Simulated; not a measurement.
Runs of the program on GeS. The structure is orthorhombic, space group Cmcm (No. 63). The conventional cell has a = 3.868 Å, b = 11.058 Å, c = 3.862 Å, α = 90.00°, β = 90.00°, γ = 90.00°. Ge (site symmetry m2m) has 1 S at 2.35 Å as nearest neighbours. Around S (site symmetry m2m) lie 1 Ge at 2.35 Å. Measurements of this composition are mostly on another form, of space group No. 62.

```tsv
task	level	potentials or basis	k mesh	cutoff (eV)	smearing	basis error allowed	mesh quality	gap on the mesh (eV)	pressure (GPa)	largest force (eV/Å)
band structure	PBEsol	all-electron LAPW, scalar-relativistic	7 × 7 × 7	249	fermi-dirac 0.05 eV	0.002 eV/atom	not flagged	0.72	-1.8	0.17
dielectric tensor	PBE	all-electron PAW datasets made for the crystal	7 × 7 × 7	310	fixed	-	not flagged	0.79	-	-
band structure	PBE	all-electron LAPW, scalar-relativistic	7 × 7 × 7	249	fermi-dirac 0.05 eV	0.002 eV/atom	not flagged	0.79	1.6	0.25
band structure	r2SCAN	all-electron LAPW, scalar-relativistic	7 × 7 × 7	249	fermi-dirac 0.05 eV	0.002 eV/atom	not flagged	0.94	(c)	0.01
band structure	LDA	all-electron LAPW, scalar-relativistic	7 × 7 × 7	250	fermi-dirac 0.05 eV	0.002 eV/atom	not flagged	0.72	-3.4	(b)
phonons	PBE	all-electron LAPW, scalar-relativistic	7 × 7 × 7	269	fermi-dirac 0.05 eV	0.002 eV/atom	not flagged	0.79	-	0.25
single point	PBE	all-electron LAPW, scalar-relativistic	4 × 4 × 4	249	fermi-dirac 0.03 eV	0.002 eV/atom	coarse	1.02	1.5	(a)
```

Alike in all rows: no spin polarisation; cell as given.

Task: Fill in the values left out.

Result: (a) 0.23; (b) 0.09; (c) 0.1.

Caveats: some runs use coarse meshes; the mesh misses the band edges, which the band path finds closer together (some runs); an odd mesh through Γ misses points on the zone boundary, where band edges often lie (some runs); some modes are imaginary (some runs).

A k mesh can miss the band edges, and the runs leave out spin-orbit coupling on Ge.

The runs don't all hold the same shells in valence.

Time and hardware: 7 timed runs behind this took 28 s to 14 min of wall time each (median 65 s), on 2 threads of Intel Xeon at 2.5 GHz (Skylake/Cascade Lake). For example: PBE single point (4 atoms), 28 s; LDA band structure (4 atoms), 57 s; PBEsol band structure (4 atoms), 63 s; PBE band structure (4 atoms), 65 s; r2SCAN band structure (4 atoms), 69 s; PBE phonon run, 10 min. Launch command: `dft run input.yaml --threads 2 --pin off --max-ram 6144MiB --backend cpu --events-out ev --progress --plain --runs-dir out`. This isn't a like-for-like benchmark. The hosts were shared, so the times are rough. The program was a development build.
